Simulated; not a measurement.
# W2C, one cell by several methods

```yaml
crystal:
  lattice:
    - [3.07005, 0.00000, 0.00000]
    - [-1.53502, 2.65874, 0.00000]
    - [0.00000, 0.00000, 4.67843]
  atoms:
    - { symbol: W, position: [0.33333, 0.66667, 0.74633] }
    - { symbol: W, position: [0.66667, 0.33333, 0.25367] }
    - { symbol: C, position: [0.00000, 0.00000, 0.00000] }
```

Atoms are numbered in the order listed.

The cell is the one relaxed in the Materials Project (mp-1008625), not relaxed further here; entries there can be hypothetical.

No spin–orbit coupling, which matters for the heavy atoms here.

Levels of theory: DFT, r2SCAN, PAW with the program's default frozen-core files, scalar-relativistic; DFT, r2SCAN, all-electron PAW with datasets made for the crystal, scalar-relativistic; DFT, r2SCAN, all-electron LAPW, scalar-relativistic.

For PAW: a Γ-centred 14×14×8 k mesh, Fermi–Dirac smearing of 0.05 eV, cutoff 500 eV, no spin polarisation; the PAW files were made with PBE, and the program remakes their frozen cores for this functional. The crystal-made all-electron datasets (AE datasets) take a cutoff of 520 eV at this cell. LAPW targets a basis error of 1 meV/atom. The runs share mesh, smearing and spin set-up. Plane-wave (PAW) pressures include the program's estimate of the Pulay term.

Stress and pressure are positive in compression.

No spin–orbit coupling: at heavy atoms the gradients can be off by tens of per cent for that reason.

In a metal, gradients converge slowly with the k mesh: the values move by tens of per cent from one mesh to another, at times in sign, so only the comparison on one mesh counts.

Levels count from the Fermi level.

```csv
quantity,PAW,AE datasets,LAPW
pressure (GPa),-6.27,-6.23,-6.23
stress xx (GPa),-6.23,-6.16,-6.17
stress zz (GPa),-6.37,-6.35,-6.36
"force on W1, z (eV/Å)",0.067,0.060,0.061
highest filled level at Γ (eV),-1.102,-1.104,-1.104
highest filled level at A (eV),-2.335,-2.336,-2.336
lowest empty level at A (eV),1.041,1.040,1.040
field gradient Vzz at W1 (10²¹ V/m²),-10.43,-10.21,–
```

PAW's pressure differs from the LAPW value by -0.04 GPa.

Run times: 3 timed runs behind this (inputs of 3 atoms) needed 47 s to 2.5 min of wall time each, on one thread (processor not recorded). The program was a development build.
